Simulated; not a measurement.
# ScPt: LDA, GGA and meta-GGA on one cell

How much do pressure and electronic structure of ScPt hang on the functional? The cell is held and solved under LDA, PBEsol, r²SCAN. Some runs scale the volume too.

Method: DFT, scalar-relativistic, functionals as named in each step.

## (1) The structure to begin with

It takes space group Pm-3m (No. 221, cubic). The conventional cell has a = 3.289 Å, b = 3.289 Å, c = 3.289 Å, α = 90.00°, β = 90.00°, γ = 90.00°. Sc (site symmetry m-3m) has 8 Pt at 2.85 Å as nearest neighbours. Pt (site symmetry m-3m) has 8 Sc at 2.85 Å as nearest neighbours.

As a file:

```
CELL_PARAMETERS angstrom
3.28943 0.00000 0.00000
0.00000 3.28943 0.00000
0.00000 0.00000 3.28943
ATOMIC_POSITIONS crystal
Sc 0.50000 0.50000 0.50000
Pt 0.00000 0.00000 0.00000
```

Atoms are numbered in the order of the input: Sc1, Pt2.

## (2) LDA, LAPW

Contents of input.yaml:

```yaml
crystal:
  lattice:
    - [3.28943285, 0.0, 0.0]
    - [0.0, 3.28943285, 0.0]
    - [0.0, 0.0, 3.28943285]
  atoms:
    - { symbol: Sc, position: [0.5, 0.5, 0.5] }
    - { symbol: Pt, position: [0.0, 0.0, 0.0] }
kpoints:
  mp_grid: { grid: [12, 12, 12] }
  band_path:
    path:
      - [0.0, 0.0, 0.0]
      - [0.0, 0.5, 0.0]
      - [0.5, 0.5, 0.0]
      - [0.0, 0.0, 0.0]
      - [0.5, 0.5, 0.5]
      - [0.0, 0.5, 0.0]
      - [0.5, 0.5, 0.5]
      - [0.5, 0.5, 0.0]
    npoints: 5
scf:
  occupations: { method: fermi_dirac, width: 0.08 }
hamiltonian:
  xc: lda
  pseudopotentials: { kind: all_electron, lapw: { basis_error: 0.001 } }
output:
  forces: true
  stress: true
  eigenvalues: true
```

Launch:

```bash
$ dft run input.yaml --threads 1 --pin off --max-ram 2048MiB --backend cpu --events-out ev --progress --plain --runs-dir out
```

What it wrote, cut to the lines that bear on the results:

```text
LAPW: plane waves up to 7.844 Å⁻¹, error target 1.0e-3 eV per atom; small_component_spin mean_spin; Sc in spheres of 1.375 Å, 11 of its electrons in bands, Dirac shells []; Pt in spheres of 1.473 Å, 42 of its electrons in bands, Dirac shells []
[...]
Pseudopotentials: kind: all_electron
Pseudopotential: Sc, LAPW, valence charge 11, Koelling and Harmon's equation, gaussian nucleus
Pseudopotential: Pt, LAPW, valence charge 42, Koelling and Harmon's equation, gaussian nucleus
Functional definition: SPW92
[...]
Crystal: 2 atoms, lattice volume = 35.593 Å³
Basis set: ecut = 234.42194794316617 eV, 257 PW (Γ), exchange–correlation at level 2
Bands: 32, of which v1, the nominal top of the filled ones, is band 27 counted from 1 (26 counted from 0)
Symmetry: 48 space group operations
Space group: Pm-3m (ITA 221), of the structure as read, at distance tolerance 3.3e-5 Å
k-points: 84 of 1728
[...]
SCF iter   1: F=—  HF=-521431.516516 eV  |F-HF|=—  |Δ(HF+E_count)|=         —  Δρ=3.12e-2  dr2=3.30e-1  ethr=6.22e-4  ⟨swp⟩=2.2  Hψ=17535  notcnv=0
[...]
the basis was enlarged: its passes take 64.3 KiB over the memory plan, 1 of 1 planned eigensolver slots
[...]
SCF iter  11: F=-521430.772696 eV  HF=-521430.772696 eV  |F-HF|=2.42e-8  |Δ(HF+E_count)|=   2.29e-8  Δρ=4.59e-6  dr2=1.32e-8  ethr=1.74e-10  ⟨swp⟩=2.0  Hψ=8120  notcnv=0
[...]
NSCF: frozen V_eff on 36 k-points
SCF converged after 11 iterations
Free energy (F): -521430.772696 eV
[...]
E sigma→0 (E₀):  -521430.757165 eV
Entropy (-TS):   -0.031061 eV (-15.530 meV/atom)
Fermi energy:    19.000833 eV
[...]
--- Forces (eV/Å), atoms counted from 1 ---
  atom   1  Sc    -0.00000000    -0.00000000    -0.00000000
  atom   2  Pt    -0.00000000     0.00000000     0.00000000
[...]
--- Stress (GPa, compression-positive) ---
       -7.820767       0.000000       0.000000
        0.000000      -7.820767       0.000000
        0.000000       0.000000      -7.820767
  P = ⅓ Tr σ = -7.8208 GPa (-78.208 kbar)
--- Band table (eV; the first three rows and the last of 84) ---
[...]
```

Wall time 33 s (1 thread, shared host).

In short: pressure -7.82 GPa; no gap.

## (3) LDA, PAW

input.yaml, as its differences from that of step 2:

```diff
@@ -25,3 +25,3 @@
   xc: lda
-  pseudopotentials: { kind: all_electron, lapw: { basis_error: 0.001 } }
+  pseudopotentials: { kind: paw }
 output:
@@ -30 +30,2 @@
   eigenvalues: true
+  efg: { contact_densities: true }
```

Launch:

```bash
$ dft run input.yaml --threads 1 --pin off --max-ram 2048MiB --backend cpu --events-out ev --progress --plain --runs-dir out
```

What it wrote, cut to the lines that bear on the results:

```text
Pt: output.efg is read without spin–orbit coupling, which moves field gradients at and beside such atoms by some per cent and up to a factor of two; PAW files take it under magnetization.noncollinear and magnetization.spin_orbit
[...]
Pseudopotentials: kind: paw
Pseudopotential: Sc, paw, valence charge 11, recommended cutoff 420 eV (normal)
Pseudopotential: Pt, paw, valence charge 18, recommended cutoff 420 eV (normal)
[... 1 set-up line as earlier in the session ...]
[...]
Crystal: 2 atoms, lattice volume = 35.593 Å³
Basis set: ecut = 420 eV, 739 PW (Γ)
Bands: 19, of which v1, the nominal top of the filled ones, is band 15 counted from 1 (14 counted from 0)
[... 2 set-up lines as earlier in the session ...]
k-points: 84 of 1728
[...]
  atom   2  Pt    -0.00000000    -0.00000000     0.00000000
[...]
--- Stress (GPa, compression-positive) ---
       -7.845091       0.000000       0.000000
        0.000000      -7.845091       0.000000
        0.000000       0.000000      -7.845091
  P = ⅓ Tr σ = -7.8451 GPa (-78.451 kbar)
--- PAW observables at the nuclei: V_zz in 10²¹ V/m², potentials from the cell's mean, atoms counted from 1 ---
  atom   1  Sc V_zz =    +0.000000   η = 0.0000   by run symmetry: forbidden
            electrostatic potential = -2377.647352 V   contact ρ = 48237.052927 e/Å³
  atom   2  Pt V_zz =    +0.000000   η = 0.0000   by run symmetry: forbidden
            electrostatic potential = -16119.625683 V   contact ρ = 12038817.516020 e/Å³
--- Band table (eV; the first three rows and the last of 84) ---
  k-point 0: bands = ["-82.2087", "-36.3076", "-36.3076", "-36.3076", "-32.8727", "-11.6774", "-11.6774", "-11.6774", "8.4829", "11.3870", "11.3870", "13.7069", "13.7069", "13.7069", "17.8946", "17.8946", "19.8600", "19.8600", "19.8600"]
[...]
```

Run time: 5.4 s. Hardware: 1 thread, shared host.

This run gives: pressure -7.85 GPa; no gap.

## (4) LDA, LAPW, volume × 1.04

Contents of input.yaml:

```yaml
crystal:
  lattice:
    - [3.3327198252, 0.0, 0.0]
    - [0.0, 3.3327198252, 0.0]
    - [0.0, 0.0, 3.3327198252]
  atoms:
    - { symbol: Sc, position: [0.5, 0.5, 0.5] }
    - { symbol: Pt, position: [0.0, 0.0, 0.0] }
kpoints:
  mp_grid: { grid: [12, 12, 12] }
scf:
  occupations: { method: fermi_dirac, width: 0.08 }
hamiltonian:
  xc: lda
  pseudopotentials: { kind: all_electron, lapw: { basis_error: 0.001 } }
output:
  forces: true
  stress: true
  eigenvalues: true
```

Launch:

```bash
$ dft run input.yaml --threads 1 --pin off --max-ram 2048MiB --backend cpu --events-out ev --progress --plain --runs-dir out
```

What it wrote, cut to the lines that bear on the results:

```text
LAPW: plane waves up to 7.733 Å⁻¹, error target 1.0e-3 eV per atom; small_component_spin mean_spin; Sc in spheres of 1.395 Å, 11 of its electrons in bands, Dirac shells []; Pt in spheres of 1.492 Å, 42 of its electrons in bands, Dirac shells []
[...]
[... 4 set-up lines as earlier in the session ...]
[...]
Crystal: 2 atoms, lattice volume = 37.017 Å³
Basis set: ecut = 227.80934894011256 eV, 257 PW (Γ), exchange–correlation at level 2
Bands: 32, of which v1, the nominal top of the filled ones, is band 27 counted from 1 (26 counted from 0)
[... 2 set-up lines as earlier in the session ...]
k-points: 84 of 1728
[...]
the basis was enlarged: its passes take 64.3 KiB over the memory plan, 1 of 1 planned eigensolver slots
[...]
SCF iter  11: F=-521430.682234 eV  HF=-521430.682234 eV  |F-HF|=3.24e-8  |Δ(HF+E_count)|=   1.89e-8  Δρ=5.43e-6  dr2=1.81e-8  ethr=2.01e-10  ⟨swp⟩=2.0  Hψ=8143  notcnv=0
[...]
SCF converged after 11 iterations
Free energy (F): -521430.682234 eV
[...]
E sigma→0 (E₀):  -521430.666802 eV
Entropy (-TS):   -0.030864 eV (-15.432 meV/atom)
Fermi energy:    18.106016 eV
[...]
--- Forces (eV/Å), atoms counted from 1 ---
  atom   1  Sc    -0.00000000     0.00000000    -0.00000000
  atom   2  Pt    -0.00000000     0.00000000    -0.00000000
[...]
--- Stress (GPa, compression-positive) ---
      -12.362580      -0.000000       0.000000
       -0.000000     -12.362580       0.000000
        0.000000       0.000000     -12.362580
  P = ⅓ Tr σ = -12.3626 GPa (-123.626 kbar)
--- Band table (eV; the first three rows and the last of 84) ---
[...]
```

Wall time 29 s (1 thread, shared host).

Read from it: pressure -12.36 GPa; no gap.

## (5) LDA, PAW, volume × 1.04

input.yaml, as its differences from that of step 4:

```diff
@@ -14,3 +14,3 @@
   xc: lda
-  pseudopotentials: { kind: all_electron, lapw: { basis_error: 0.001 } }
+  pseudopotentials: { kind: paw }
 output:
@@ -19 +19,2 @@
   eigenvalues: true
+  efg: { contact_densities: true }
```

Launch:

```bash
$ dft run input.yaml --threads 1 --pin off --max-ram 2048MiB --backend cpu --events-out ev --progress --plain --runs-dir out
```

What it wrote, cut to the lines that bear on the results:

```text
Pt: output.efg is read without spin–orbit coupling, which moves field gradients at and beside such atoms by some per cent and up to a factor of two; PAW files take it under magnetization.noncollinear and magnetization.spin_orbit
[...]
[... 4 set-up lines as earlier in the session ...]
[...]
Crystal: 2 atoms, lattice volume = 37.017 Å³
Basis set: ecut = 420 eV, 739 PW (Γ)
Bands: 19, of which v1, the nominal top of the filled ones, is band 15 counted from 1 (14 counted from 0)
[... 2 set-up lines as earlier in the session ...]
k-points: 84 of 1728
[...]
  atom   2  Pt    -0.00000000    -0.00000000     0.00000000
[...]
--- Stress (GPa, compression-positive) ---
      -12.384586       0.000000       0.000000
        0.000000     -12.384586       0.000000
        0.000000       0.000000     -12.384586
  P = ⅓ Tr σ = -12.3846 GPa (-123.846 kbar)
--- PAW observables at the nuclei: V_zz in 10²¹ V/m², potentials from the cell's mean, atoms counted from 1 ---
  atom   1  Sc V_zz =    +0.000000   η = 0.0000   by run symmetry: forbidden
            electrostatic potential = -2376.586469 V   contact ρ = 48236.776128 e/Å³
  atom   2  Pt V_zz =    +0.000000   η = 0.0000   by run symmetry: forbidden
            electrostatic potential = -16118.807509 V   contact ρ = 12038797.522305 e/Å³
--- Band table (eV; the first three rows and the last of 84) ---
  k-point 0: bands = ["-82.8912", "-36.9861", "-36.9861", "-36.9861", "-33.7690", "-12.5729", "-12.5729", "-12.5729", "7.9109", "10.8556", "10.8556", "13.0283", "13.0283", "13.0283", "17.0467", "17.0467", "18.9062", "18.9062", "18.9062"]
[...]
```

Wall time 4.4 s (1 thread, shared host).

Result: pressure -12.38 GPa; no gap.

## (6) PBEsol, LAPW

Contents of input.yaml:

```yaml
crystal:
  lattice:
    - [3.28943285, 0.0, 0.0]
    - [0.0, 3.28943285, 0.0]
    - [0.0, 0.0, 3.28943285]
  atoms:
    - { symbol: Sc, position: [0.5, 0.5, 0.5] }
    - { symbol: Pt, position: [0.0, 0.0, 0.0] }
kpoints:
  mp_grid: { grid: [12, 12, 12] }
  band_path:
    path:
      - [0.0, 0.0, 0.0]
      - [0.0, 0.5, 0.0]
      - [0.5, 0.5, 0.0]
      - [0.0, 0.0, 0.0]
      - [0.5, 0.5, 0.5]
      - [0.0, 0.5, 0.0]
      - [0.5, 0.5, 0.5]
      - [0.5, 0.5, 0.0]
    npoints: 5
scf:
  occupations: { method: fermi_dirac, width: 0.08 }
hamiltonian:
  xc: pbesol
  pseudopotentials: { kind: all_electron, lapw: { basis_error: 0.001 } }
output:
  forces: true
  stress: true
  eigenvalues: true
```

Launch:

```bash
$ dft run input.yaml --threads 1 --pin off --max-ram 2048MiB --backend cpu --events-out ev --progress --plain --runs-dir out
```

What it wrote, cut to the lines that bear on the results:

```text
LAPW: plane waves up to 7.855 Å⁻¹, error target 1.0e-3 eV per atom; small_component_spin mean_spin; Sc in spheres of 1.377 Å, 11 of its electrons in bands, Dirac shells []; Pt in spheres of 1.472 Å, 42 of its electrons in bands, Dirac shells []
[...]
[... 3 set-up lines as earlier in the session ...]
Functional definition: PBEsol
[...]
Crystal: 2 atoms, lattice volume = 35.593 Å³
Basis set: ecut = 235.06031634464415 eV, 257 PW (Γ), exchange–correlation at level 2
Bands: 32, of which v1, the nominal top of the filled ones, is band 27 counted from 1 (26 counted from 0)
[... 2 set-up lines as earlier in the session ...]
k-points: 84 of 1728
[...]
the basis was enlarged: its passes take 64.9 KiB over the memory plan, 1 of 1 planned eigensolver slots
[...]
SCF iter  10: F=-521591.682981 eV  HF=-521591.682981 eV  |F-HF|=5.88e-8  |Δ(HF+E_count)|=   7.18e-7  Δρ=1.33e-5  dr2=6.74e-8  ethr=3.05e-9  ⟨swp⟩=2.0  Hψ=8119  notcnv=0
[...]
NSCF: frozen V_eff on 36 k-points
SCF converged after 10 iterations
Free energy (F): -521591.682981 eV
[...]
E sigma→0 (E₀):  -521591.667655 eV
Entropy (-TS):   -0.030652 eV (-15.326 meV/atom)
Fermi energy:    19.189572 eV
[...]
--- Forces (eV/Å), atoms counted from 1 ---
  atom   1  Sc    -0.00000000     0.00000000     0.00000000
  atom   2  Pt    -0.00000000     0.00000000     0.00000000
[...]
--- Stress (GPa, compression-positive) ---
       -3.709293       0.000000       0.000000
        0.000000      -3.709293       0.000000
        0.000000       0.000000      -3.709293
  P = ⅓ Tr σ = -3.7093 GPa (-37.093 kbar)
--- Band table (eV; the first three rows and the last of 84) ---
[...]
```

Run time: 31 s. Hardware: 1 thread, shared host.

This run gives: pressure -3.71 GPa; no gap.

## (7) PBEsol, PAW

input.yaml, as its differences from that of step 6:

```diff
@@ -25,3 +25,3 @@
   xc: pbesol
-  pseudopotentials: { kind: all_electron, lapw: { basis_error: 0.001 } }
+  pseudopotentials: { kind: paw }
 output:
@@ -30 +30,6 @@
   eigenvalues: true
+  efg: { contact_densities: true }
+  write_density: true
+  write_potential: true
+  elf: true
+  volumetric_format: npy
```

Launch:

```bash
$ dft run input.yaml --threads 1 --pin off --max-ram 2048MiB --backend cpu --events-out ev --progress --plain --runs-dir out
```

What it wrote, cut to the lines that bear on the results:

```text
Pt: output.efg is read without spin–orbit coupling, which moves field gradients at and beside such atoms by some per cent and up to a factor of two; PAW files take it under magnetization.noncollinear and magnetization.spin_orbit
[...]
[... 4 set-up lines as earlier in the session ...]
[...]
Crystal: 2 atoms, lattice volume = 35.593 Å³
Basis set: ecut = 420 eV, 739 PW (Γ), exchange–correlation on 48×48×48 points (8 copies of the dense FFT grid, shifted against one another)
Bands: 19, of which v1, the nominal top of the filled ones, is band 15 counted from 1 (14 counted from 0)
[... 2 set-up lines as earlier in the session ...]
k-points: 84 of 1728
[...]
  atom   2  Pt    -0.00000000    -0.00000000     0.00000000
[...]
--- Stress (GPa, compression-positive) ---
       -3.721858       0.000000       0.000000
        0.000000      -3.721858       0.000000
        0.000000       0.000000      -3.721858
  P = ⅓ Tr σ = -3.7219 GPa (-37.219 kbar)
--- PAW observables at the nuclei: V_zz in 10²¹ V/m², potentials from the cell's mean, atoms counted from 1 ---
  atom   1  Sc V_zz =    +0.000000   η = 0.0000   by run symmetry: forbidden
            electrostatic potential = -2377.607835 V   contact ρ = 48430.734725 e/Å³
  atom   2  Pt V_zz =    -0.000000   η = 0.0000   by run symmetry: forbidden
            electrostatic potential = -16119.472321 V   contact ρ = 12069577.903466 e/Å³
--- Band table (eV; the first three rows and the last of 84) ---
  k-point 0: bands = ["-81.9382", "-36.1028", "-36.1028", "-36.1028", "-32.9587", "-11.5767", "-11.5767", "-11.5767", "8.6456", "11.5665", "11.5665", "13.9007", "13.9007", "13.9007", "18.1282", "18.1282", "20.1016", "20.1016", "20.1016"]
[...]
```

Run time: 6 s. Hardware: 1 thread, shared host.

Result: pressure -3.72 GPa; no gap.

## (8) r²SCAN, LAPW

input.yaml, as its differences from that of step 7:

```diff
@@ -24,4 +24,4 @@
 hamiltonian:
-  xc: pbesol
-  pseudopotentials: { kind: paw }
+  xc: r2scan
+  pseudopotentials: { kind: all_electron, lapw: { basis_error: 0.001 } }
 output:
@@ -30,6 +30 @@
   eigenvalues: true
-  efg: { contact_densities: true }
-  write_density: true
-  write_potential: true
-  elf: true
-  volumetric_format: npy
```

Launch:

```bash
$ dft run input.yaml --threads 1 --pin off --max-ram 2048MiB --backend cpu --events-out ev --progress --plain --runs-dir out
```

What it wrote, cut to the lines that bear on the results:

```text
LAPW: plane waves up to 7.863 Å⁻¹, error target 1.0e-3 eV per atom; small_component_spin mean_spin; Sc in spheres of 1.378 Å, 11 of its electrons in bands, Dirac shells []; Pt in spheres of 1.470 Å, 42 of its electrons in bands, Dirac shells []
[...]
[... 3 set-up lines as earlier in the session ...]
Functional definition: r2SCAN
[...]
Crystal: 2 atoms, lattice volume = 35.593 Å³
Basis set: ecut = 235.5496518241284 eV, 257 PW (Γ), exchange–correlation at level 3
Bands: 32, of which v1, the nominal top of the filled ones, is band 27 counted from 1 (26 counted from 0)
[... 2 set-up lines as earlier in the session ...]
k-points: 84 of 1728
[...]
the basis was enlarged: its passes take 1.1 MiB over the memory plan, 1 of 1 planned eigensolver slots
[...]
SCF iter  11: F=-521818.634531 eV  HF=-521818.634531 eV  |F-HF|=7.60e-8  |Δ(HF+E_count)|=   3.10e-8  Δρ=6.03e-6  dr2=2.58e-8  dr2_τ=9.92e-8  ethr=3.10e-10  ⟨swp⟩=2.7  Hψ=8177  notcnv=0
[...]
NSCF: frozen V_eff on 36 k-points
SCF converged after 11 iterations
Free energy (F): -521818.634531 eV
[...]
E sigma→0 (E₀):  -521818.620515 eV
Entropy (-TS):   -0.028033 eV (-14.017 meV/atom)
Fermi energy:    19.330614 eV
[...]
--- Forces (eV/Å), atoms counted from 1 ---
  atom   1  Sc     0.00000000     0.00000000     0.00000000
  atom   2  Pt    -0.00000000     0.00000000     0.00000000
[...]
--- Stress (GPa, compression-positive) ---
       -0.536360      -0.000000       0.000000
       -0.000000      -0.536360       0.000000
        0.000000       0.000000      -0.536360
  P = ⅓ Tr σ = -0.5364 GPa (-5.364 kbar)
--- Band table (eV; the first three rows and the last of 84) ---
[...]
```

Wall time 38 s (1 thread, shared host).

Result: pressure -0.54 GPa; no gap.

## (9) r²SCAN, PAW

input.yaml, as its differences from that of step 8:

```diff
@@ -25,3 +25,3 @@
   xc: r2scan
-  pseudopotentials: { kind: all_electron, lapw: { basis_error: 0.001 } }
+  pseudopotentials: { kind: paw }
 output:
@@ -30 +30,2 @@
   eigenvalues: true
+  efg: { contact_densities: true }
```

Launch:

```bash
$ dft run input.yaml --threads 1 --pin off --max-ram 2048MiB --backend cpu --events-out ev --progress --plain --runs-dir out
```

What it wrote, cut to the lines that bear on the results:

```text
Pt: output.efg is read without spin–orbit coupling, which moves field gradients at and beside such atoms by some per cent and up to a factor of two; PAW files take it under magnetization.noncollinear and magnetization.spin_orbit
[...]
[... 1 set-up line as earlier in the session ...]
Pseudopotential: Sc, paw, valence charge 11, recommended cutoff 500 eV (meta_gga)
Pseudopotential: Pt, paw, valence charge 18, recommended cutoff 500 eV (meta_gga)
[... 1 set-up line as earlier in the session ...]
[...]
Crystal: 2 atoms, lattice volume = 35.593 Å³
Basis set: ecut = 500 eV, 895 PW (Γ), exchange–correlation on 96×96×96 points (64 copies of the dense FFT grid, shifted against one another)
Bands: 19, of which v1, the nominal top of the filled ones, is band 15 counted from 1 (14 counted from 0)
[... 2 set-up lines as earlier in the session ...]
k-points: 84 of 1728
[...]
  atom   1  Sc     0.00000000     0.00000000    -0.00000000
  atom   2  Pt    -0.00000000     0.00000000     0.00000000
[...]
--- Stress (GPa, compression-positive) ---
       -0.517080       0.000000       0.000000
        0.000000      -0.517080       0.000000
        0.000000       0.000000      -0.517080
  P = ⅓ Tr σ = -0.5171 GPa (-5.171 kbar)
--- PAW observables at the nuclei: V_zz in 10²¹ V/m², potentials from the cell's mean, atoms counted from 1 ---
  atom   1  Sc V_zz =    -0.000000   η = 0.0000   by run symmetry: forbidden
            electrostatic potential = -2376.885032 V   contact ρ = 48504.541330 e/Å³
  atom   2  Pt V_zz =    +0.000000   η = 0.0000   by run symmetry: forbidden
            electrostatic potential = -16119.907978 V   contact ρ = 12079424.730946 e/Å³
--- Band table (eV; the first three rows and the last of 84) ---
  k-point 0: bands = ["-83.8688", "-37.4709", "-37.4709", "-37.4709", "-35.2998", "-12.8333", "-12.8333", "-12.8333", "8.3763", "11.4386", "11.4386", "13.8489", "13.8489", "13.8489", "18.4576", "18.4576", "20.3705", "20.3705", "20.3705"]
[...]
```

Wall time 11 s (1 thread, shared host).

Read from it: pressure -0.52 GPa; no gap.

## (10) Comparison

| run | pressure (GPa) | SCF cycles, all passes |
| --- | --- | --- |
| LDA, LAPW | -7.82 | 11 |
| LDA, PAW | -7.85 | 6 |
| LDA, LAPW, volume × 1.04 | -12.36 | 11 |
| LDA, PAW, volume × 1.04 | -12.38 | 6 |
| PBEsol, LAPW | -3.71 | 10 |
| PBEsol, PAW | -3.72 | 6 |
| r²SCAN, LAPW | -0.54 | 11 |
| r²SCAN, PAW | -0.52 | 7 |

## (11) Results

| quantity | value |
| --- | --- |
| pressure, LDA (LAPW) | -7.82 GPa |
| pressure, PBEsol (LAPW) | -3.71 GPa |
| pressure, r²SCAN (LAPW) | -0.54 GPa |
| pressure, LDA, LAPW, volume × 1.04 | -12.36 GPa |

In words: At the same cell the pressure rises in the order LDA (-7.8 GPa) < PBEsol (-3.7 GPa) < r²SCAN (-0.5 GPa) (LAPW): the lower it is, the smaller the cell that the functional wants. Over the pairs set side by side here (LDA, LDA, PBEsol, r²SCAN), PAW stays within 0.02 GPa of LAPW. Spin-orbit coupling is left out, though the cell holds Pt; in elements this heavy it can shift bands and gaps by tenths of an eV.
